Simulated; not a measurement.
Density of states of TaCuN2

```yaml
crystal:
  lattice:
    - [1.56800, 0.90529, 5.81267]
    - [-1.56800, 0.90529, 5.81267]
    - [0.00000, -1.81057, 5.81267]
  atoms:
    - { symbol: Ta, position: [0.50000, 0.50000, 0.50000] }
    - { symbol: Cu, position: [0.00000, 0.00000, 0.00000] }
    - { symbol: N, position: [0.11900, 0.11900, 0.11900] }
    - { symbol: N, position: [0.88100, 0.88100, 0.88100] }
```

The geometry is COD entry 4030363, unchecked; take it as a test cell.

No spin–orbit coupling, which matters for the heavy atoms here.

All numbers below come from an electronic-structure code, DFT, PBE, all-electron LAPW, scalar-relativistic.

The runs use a Γ-centred 12×12×12 k mesh, Fermi–Dirac smearing of 0.05 eV, basis error target 1 meV/atom, no spin polarisation.

States per eV and cell, averaged over 0.4 eV, from -5.8 to 3.6 eV, with energies (bin centres) from the valence-band top; empty bins are left out. The partial columns, the largest 5 alone, are projections on Löwdin-orthogonalised atomic shells (those that the program's projection atoms carry: the occupied ones and, for some elements, an empty d or f shell; other empty shells have no column), summed over atoms of an element. Weights on diffuse s and p shells depend on that basis and aren't pure angular character.

```
E (eV)  total  Cu 3d  N 2p  Ta 5d  Cu 4s  N 2s
  -5.7   1.91   0.06  1.15   0.58   0.04  0.03
  -5.3   2.63   0.10  1.63   0.74   0.04  0.03
  -4.9   2.04   0.11  1.28   0.53   0.04  0.02
  -4.5   2.14   0.24  1.36   0.32   0.08  0.03
  -4.1   2.12   0.25  1.26   0.31   0.10  0.06
  -3.7   2.11   0.29  1.24   0.32   0.08  0.05
  -3.3   1.22   0.37  0.49   0.11   0.16  0.05
  -2.9   2.91   1.00  1.46   0.27   0.05  0.05
  -2.5   6.05   3.63  1.78   0.29   0.19  0.05
  -2.1   6.12   4.72  1.06   0.17   0.08  0.03
  -1.7   8.68   7.58  0.72   0.19   0.09  0.04
  -1.3   5.27   3.61  1.19   0.25   0.10  0.04
  -0.9   2.75   1.13  1.23   0.15   0.15  0.04
  -0.5   2.71   0.95  1.45   0.06   0.17  0.02
  -0.1   0.03   0.01  0.02   0.00   0.00  0.00
   1.1   0.80   0.05  0.10   0.42   0.09  0.01
   1.5   2.43   0.19  0.44   0.98   0.47  0.07
   1.9   1.52   0.10  0.22   0.66   0.32  0.05
   2.3   0.95   0.04  0.14   0.46   0.17  0.03
   2.7   2.57   0.06  0.44   1.44   0.22  0.05
   3.1   2.05   0.04  0.35   1.09   0.23  0.05
   3.5   3.73   0.03  0.57   2.56   0.14  0.05
```

Q: Where is the centre of the filled Cu 3d states between -14 eV and the top of the filled states?

A: -1.94 eV from the valence-band top.

Cost: the run behind this (4 atoms in its input) took 4.5 min (wall time) on one thread of Arm Neoverse V2, with a peak memory of 2 GiB. The command was `dft run input.yaml --threads 1 --pin off --max-ram 4096MiB --backend cpu --events-out ev --progress --plain --runs-dir out`. The host was shared, and the program was a development build.
